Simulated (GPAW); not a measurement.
# SiC (Moissanite 3C) (F-43m) in GPAW: settings compared

Aim: see how the results for SiC (Moissanite 3C) move with the level of theory and the settings. Levels: PBE, PBEsol. Tasks: dielectric tensor, G0W0 quasiparticle levels.

Everything below comes from runs of GPAW 26.7.0. Logs are shortened: lines on timing, memory, paths and dates and some standing lists are left out, and cuts for length are marked. The log counts tension as positive stress, the text compression.

**Measured values to compare with.**

From “Insight into the structural, elastic and electronic properties of a new orthorhombic 6O-SiC polytype”, 2020, pmc:7200658, for a bulk crystal of SiC: band gap 2.4 eV (indirect).

“Infrared properties of SiC particles”, 1999, arxiv:astro-ph/9903031 quotes, for a bulk crystal of SiC: high-frequency dielectric constant 6.49.

The runs below are set against these values where they give the same quantity.

## (1) The crystal as given

The structure is cubic, space group F-43m (No. 216). Conventional cell: a = 4.358 Å, b = 4.358 Å, c = 4.358 Å, α = 90.00°, β = 90.00°, γ = 90.00°. Around Si (site symmetry -43m) lie 4 C at 1.89 Å. Around C (site symmetry -43m) lie 4 Si at 1.89 Å.

## (2) Dielectric tensor, PBE

run.py

```python
import numpy as np
from ase import Atoms
from ase.dft.bandgap import bandgap
from ase.io import write
from gpaw import GPAW, PW
from gpaw.response.df import DielectricFunction

atoms = Atoms(['Si', 'C'],
              cell=[[0.0, 2.179, 2.179],
                    [2.179, 0.0, 2.179],
                    [2.179, 2.179, 0.0]],
              scaled_positions=[[0.0, 0.0, 0.0],
                                [0.75, 0.75, 0.75]],
              pbc=True)

calc = GPAW(mode=PW(600),
            xc='PBE',
            kpts={'size': (8, 8, 8), 'gamma': True},
            occupations={'name': 'fermi-dirac', 'width': 0.001},
            nbands=11,
            convergence={'density': 1e-06},
            maxiter=150,
            txt='gpaw.txt')
atoms.calc = calc
energy = atoms.get_potential_energy()
calc.write('gs.gpw')
write('result.traj', atoms)
print(f'Energy: {energy:.6f} eV')
print('Fermi level:', round(calc.get_fermi_level(), 4), 'eV')
print(f'Gap: {bandgap(calc)[0]:.4f} eV, direct: {bandgap(calc, direct=True)[0]:.4f} eV')

for size in [(19, 19, 19), (26, 26, 26)]:
    name = 'x'.join(str(n) for n in size)
    dense = calc.fixed_density(kpts={'size': size, 'gamma': True},
                               nbands=30, convergence={'bands': 24, 'eigenstates': 1e-7},
                               update_fermi_level=True, txt=f'dense-{name}.txt')
    dense.write(f'{name}.gpw', mode='all')
    df = DielectricFunction(f'{name}.gpw', frequencies=np.array([0.0]), hilbert=False, eta=0.001,
                            ecut=80, nbands=24, intraband=False, txt=f'df-{name}.txt')
    for xc in ['RPA', 'ALDA', 'LR0.1']:
        for direction in ['x', 'y', 'z', [0, 1, 1], [1, 0, 1], [1, 1, 0]]:
            e0, e = df.get_macroscopic_dielectric_constant(xc=xc, direction=direction)
            print(f'{name} {xc} {direction}: {e0:.4f} without, {e:.4f} with local fields')
```

Potentials or basis: GPAW PAW data sets (gpaw-data 1.2.1), pw.

Started as:

```
$ OMP_NUM_THREADS=1 python run.py
```

gpaw.txt:

```text
__  _  _
 | _ |_)|_||  |
 |__||  | ||/\| - 26.7.0

Input parameters:
  mode=PW(ecut=600.0),
  convergence={'density': 1e-06},
  kpts=MonkhorstPack(size=(8, 8, 8), gamma=True),
  maxiter=150,
  nbands=11,
  occupations=Occupations(name='fermi-dirac', width=0.001),
  xc=XC(name='PBE')

Diagonalizing LCAO Hamiltonian
Converting LCAO to pw mode

                 C

       Si

Atoms  # Å, Bohr magnetons
|   | symbol |        x |        y |        z |    initial magnetic moments |
|---|--------|----------|----------|----------|-----------------------------|
| 0 |     Si | 0.000000 | 0.000000 | 0.000000 | ( 0.0000,  0.0000,  0.0000) |
| 1 |      C | 3.268500 | 3.268500 | 3.268500 | ( 0.0000,  0.0000,  0.0000) |

Unit cell  # Å
| periodic |        x |        y |        z |  lengths |    angles |
|----------|----------|----------|----------|----------|-----------|
|      yes | 0.000000 | 2.179000 | 2.179000 | 3.081571 | 60.000000 |
|      yes | 2.179000 | 0.000000 | 2.179000 | 3.081571 | 60.000000 |
|      yes | 2.179000 | 2.179000 | 0.000000 | 3.081571 | 60.000000 |

Number of symmetries: 24
Symmetry operations  # r_c * U_cc + t_c -> r_c
|    | kind |            matrix            |
|----|------|------------------------------|
|  0 |  E   |  1, 0, 0,  0, 1, 0,  0, 0, 1 |
|  1 |  σ   |  1, 0, 0,  0, 0, 1,  0, 1, 0 |
|  2 |  σ   |  1, 0,-1,  0, 1,-1,  0, 0,-1 |
|  3 |  C3  |  1, 0,-1,  0, 0,-1,  0, 1,-1 |
|  4 |  C3  |  1,-1, 0,  0,-1, 1,  0,-1, 0 |
|  5 |  σ   |  1,-1, 0,  0,-1, 0,  0,-1, 1 |
|  6 |  σ   |  0, 1, 0,  1, 0, 0,  0, 0, 1 |
|  7 |  C3  |  0, 1, 0,  0, 0, 1,  1, 0, 0 |
|  8 |  C2  |  0, 1,-1,  1, 0,-1,  0, 0,-1 |
|  9 |  S4  |  0, 1,-1,  0, 0,-1,  1, 0,-1 |
| 10 |  C3  |  0, 0, 1,  1, 0, 0,  0, 1, 0 |
| 11 |  σ   |  0, 0, 1,  0, 1, 0,  1, 0, 0 |
| 12 |  S4  |  0, 0,-1,  1, 0,-1,  0, 1,-1 |
| 13 |  C3  |  0, 0,-1,  0, 1,-1,  1, 0,-1 |
| 14 |  S4  |  0,-1, 1,  1,-1, 0,  0,-1, 0 |
| 15 |  C2  |  0,-1, 1,  0,-1, 0,  1,-1, 0 |
| 16 |  C3  |  0,-1, 0,  1,-1, 0,  0,-1, 1 |
| 17 |  S4  |  0,-1, 0,  0,-1, 1,  1,-1, 0 |
| 18 |  S4  | -1, 1, 0, -1, 0, 1, -1, 0, 0 |
| 19 |  C3  | -1, 1, 0, -1, 0, 0, -1, 0, 1 |
| 20 |  C3  | -1, 0, 1, -1, 1, 0, -1, 0, 0 |
| 21 |  S4  | -1, 0, 1, -1, 0, 0, -1, 1, 0 |
| 22 |  σ   | -1, 0, 0, -1, 1, 0, -1, 0, 1 |
| 23 |  C2  | -1, 0, 0, -1, 0, 1, -1, 1, 0 |

BZ-sampling:
  Number of BZ points: 512
  Number of IBZ points: 29

  Monkhorst-Pack size: [8, 8, 8]
  Monkhorst-Pack shift: [0.0625, 0.0625, 0.0625]

K-points  # in reciprocal-cell coordinates
|     |                                coordinates |     weight |
|-----|--------------------------------------------|------------|
|   0 | (  0.00000000,   0.00000000,   0.00000000) | 0.00195312 |
|   1 | (  0.12500000,   0.12500000,   0.00000000) | 0.01171875 |
|   2 | (  0.12500000,   0.12500000,   0.12500000) | 0.01562500 |
|   3 | (  0.25000000,   0.12500000,   0.12500000) | 0.02343750 |
|   4 | (  0.25000000,   0.25000000,   0.00000000) | 0.01171875 |
|   5 | (  0.25000000,   0.25000000,   0.12500000) | 0.04687500 |
|   6 | (  0.25000000,   0.25000000,   0.25000000) | 0.01562500 |
|   7 | (  0.37500000,   0.25000000,  -0.37500000) | 0.04687500 |
|   8 | (  0.37500000,   0.25000000,   0.12500000) | 0.04687500 |
|   9 | (  0.37500000,   0.25000000,   0.25000000) | 0.04687500 |
| ... |                                            |            |
|  28 | (  0.50000000,   0.50000000,   0.50000000) | 0.00781250 |

Plane wave coefficients: 701
Cutoff: 600.0 eV

Spin-components: 1 (collinear spins)
Bands:           11
Projectors:      10
Spin-degeneracy: 2
Datatype:        complex128

Parallelization:
  kpt:    1
  domain: 1
  band:   1

Density:
  Valence electrons: 8.0
  Components: 1
  Grid points: [18 18 18]
  Charge: 0.0  # |e|

Potential:
  Grid points: [18 18 18]

species:
  Si:
    name:    Silicon
    Z:       14.0
    valence: 4
    core:    10
    charge:  0.0  # [|e|]
    compensation charges:
      type: gauss
      rc: 0.33  # [Å]
      lmax: 2
    cutoffs:
      filter: 1.86  # [Å]
      core: 2.06  # [Å]
    projectors
    | kind |    occ | energy [eV] | rcut [Å] |
    |------|--------|-------------|----------|
    |   3s |  2.000 |     -10.812 |    1.058 |
    |   3p |  2.000 |      -4.081 |    1.058 |
    |    s |        |      16.399 |    1.058 |
    |    p |        |      23.130 |    1.058 |
    |    d |        |       0.000 |    1.058 |

    Using partial waves for Si as LCAO basis

  C:
    name:    Carbon
    Z:       6.0
    valence: 4
    core:    2
    charge:  0.0  # [|e|]
    compensation charges:
      type: gauss
      rc: 0.20  # [Å]
      lmax: 2
    cutoffs:
      filter: 1.14  # [Å]
      core: 1.14  # [Å]
    projectors
    | kind |    occ | energy [eV] | rcut [Å] |
    |------|--------|-------------|----------|
    |   2s |  2.000 |     -13.751 |    0.635 |
    |   2p |  2.000 |      -5.284 |    0.635 |
    |    s |        |      13.461 |    0.635 |
    |    p |        |      21.927 |    0.635 |
    |    d |        |       0.000 |    0.635 |

    Using partial waves for C as LCAO basis

Reference energy: -8913.972366  # eV

eigensolver:
  PPCG
  Converge bands: occupied
  niter=2

density mixing:
  MSR1-Mixer
  Pratt-step length: 0.05
  Maximum mixing coefficient: 0.75
  Old densities: 10
  SVD Regularization: 0.005
  Good broyden scale: 1.0
  Trust region scale: 1.0
  Backstep threshold: 4.0
  History deletion threshold: 6.0
  Fourier metric: weight=20.0, sigma=0.015

occupation numbers:
  Fermi-Dirac:
    width: 0.0010  # eV

poisson solver:
  ecut: 4800.0  # eV

xc functional:
  name: PBE with 2 nearest neighbor stencil

convergence criteria:
- Maximum integral of absolute [dens]ity change: 1e-06 electrons / valence electron
- Maximum [total energy] change in last 3 cyles: 0.0005 eV / valence electron
- Maximum integral of absolute [eigenst]ate change: 4e-08 eV^2 / valence electron
maximum number of iterations: 150

SCF iterations
|iter     | |      energy | eigst |  dens |
|---------|-|-------------|-------|-------|
|iter:   1| |  -16.588372 | -0.16 |       |
|iter:   2| |  -16.212610 | -2.46 | -0.56 |
|iter:   3| |  -14.961574 | -1.01 | -0.61 |
|iter:   4| |  -14.967258 | -2.95 | -1.32 |
|iter:   5| |  -14.970576 | -3.51 | -1.69 |
|iter:   6| |  -14.970642c| -5.51 | -2.68 |
|iter:   7| |  -14.970648c| -6.70 | -3.26 |
|iter:   8| |  -14.970648c| -8.33c| -4.13 |
|iter:   9| |  -14.970648c| -8.53c| -5.07 |
|iter:  10| |  -14.970648c| -9.44c| -5.69 |
|iter:  11| |  -14.970648c|-10.98c| -6.71c|

Converged in 11 steps
Energy contributions relative to reference atoms: (reference = -8913.972366)

Energy contributions:
  Kinetic:          16.274035
  Coulomb:         -13.701400
  Zero:             -0.018153
  External:          0.000000
  Xc:              -17.525131
  Entropy:          -0.000000
  Spinorbit:         0.000000
  ----------------------------
  Free energy:     -14.970648
  Extrapolated:    -14.970648

dipole moment: (-8.048356, -8.048356, -8.048356)  # |e|*Ang

Fermi level: 9.457
Eigenvalues  # (at kpt = [0.000, 0.000, 0.000])
| band index |      eig [eV] | occ [0-2] |
|------------|---------------|-----------|
|          0 |        -7.164 |     2.000 |
|          1 |         8.250 |     2.000 |
|          2 |         8.250 |     2.000 |
|          3 |         8.250 |     2.000 |
|          4 |        14.511 |     0.000 |
|          5 |        15.551 |     0.000 |
|          6 |        15.551 |     0.000 |
|          7 |        15.551 |     0.000 |
|          8 |        22.762 |     0.000 |
|          9 |        22.762 |     0.000 |
|         10 |        24.741 |     0.000 |

Gap: 1.349 eV
Transition (v -> c):
  (s=0, k=0, n=3, [0.00, 0.00, 0.00]) -> (s=0, k=24, n=4, [0.50, 0.50, 0.00])
Direct/indirect transitions are different
Direct gap: 4.542 eV
Transition at: (s=0, k=24, n=3, [0.50, 0.50, 0.00])
# Writing to gs.gpw (mode='')
```

stdout:

```text
Energy: -14.970648 eV
Fermi level: 9.4568 eV
Gap: 1.3494 eV, direct: 4.5420 eV
19x19x19 RPA x: 7.1184 without, 6.6357 with local fields
19x19x19 RPA y: 7.1184 without, 6.6357 with local fields
19x19x19 RPA z: 7.1184 without, 6.6357 with local fields
[... 22 lines left out ...]
26x26x26 ALDA y: 7.1184 without, 6.9308 with local fields
26x26x26 ALDA z: 7.1184 without, 6.9308 with local fields
26x26x26 ALDA [0, 1, 1]: 7.1184 without, 6.9308 with local fields
26x26x26 ALDA [1, 0, 1]: 7.1184 without, 6.9308 with local fields
26x26x26 ALDA [1, 1, 0]: 7.1184 without, 6.9308 with local fields
26x26x26 LR0.1 x: 7.1184 without, 6.9033 with local fields
26x26x26 LR0.1 y: 7.1184 without, 6.9033 with local fields
26x26x26 LR0.1 z: 7.1184 without, 6.9033 with local fields
26x26x26 LR0.1 [0, 1, 1]: 7.1184 without, 6.9033 with local fields
26x26x26 LR0.1 [1, 0, 1]: 7.1184 without, 6.9033 with local fields
26x26x26 LR0.1 [1, 1, 0]: 7.1184 without, 6.9033 with local fields
```

It took 7 min on 1 thread of Intel Xeon at 2.70GHz, shared host; peak memory 0.71 GiB.

Results:

```yaml
Free_energy: -14.9706 eV
Band_gap_on_the_k_mesh: 1.35 eV, indirect (least direct gap 4.54 eV)
Electronic_dielectric_tensor_diagonal: 6.64
```

Electronic dielectric tensor:
```
6.64 0.00 0.00
0.00 6.64 0.00
0.00 0.00 6.64
```

Caveat: the long-wavelength limit can be off by a per cent or two.

(Part 1 of 2 ends here.)
